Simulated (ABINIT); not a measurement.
## Mg2Ge in ABINIT: the effect of functional

Crystal: Mg2Ge.

```
Ge Mg
1.0
     0.00000    3.18900    3.18900
     3.18900    0.00000    3.18900
     3.18900    3.18900    0.00000
Ge Mg
1 2
Direct
  0.00000 0.00000 0.00000
  0.75000 0.75000 0.75000
  0.25000 0.25000 0.25000
```

Alike in all runs:

- Program: ABINIT 10.8.3 (patched build)
- Task: band structure
- k mesh: 7 × 7 × 7
- Occupations: fermi-dirac, width 0.05 eV
- Spin: no spin polarisation

| functional | potentials or basis | cutoff | gap on the mesh (eV) |
| --- | --- | --- | --- |
| PBE | JTH PAW PBE v2.0 | 599 eV | 0.29 |
| LDA | JTH PAW LDA v2.0 | 599 eV | 0.28 |
| PBEsol | JTH PAW PBE v2.0 | 599 eV | 0.23 |
| r2SCAN | JTH PAW PBE v2.0 | 707 eV | 0.59 |
| TB-mBJ | JTH PAW LDA v2.0 | 707 eV | ? |

Task: What does the run with functional TB-mBJ give?

Result: gap on the mesh 0.69 eV.

Caveats: the mesh misses the band edges, which the band path finds closer together; the constant c of TB-mBJ comes from the pseudo density here, which moves gaps by up to 0.3 eV between sets of potentials (some runs).

Wall time of the runs with 3 atoms in the input: PBE band structure, 3.3 min; PBEsol band structure, 4 min; LDA band structure, 4.1 min; r2SCAN band structure, 15 min; TB-mBJ band structure, 21 min. They ran on one thread of Intel Xeon Platinum 8259CL (Skylake/Cascade Lake). This isn't a like-for-like benchmark. The hosts were shared, so the times are rough.
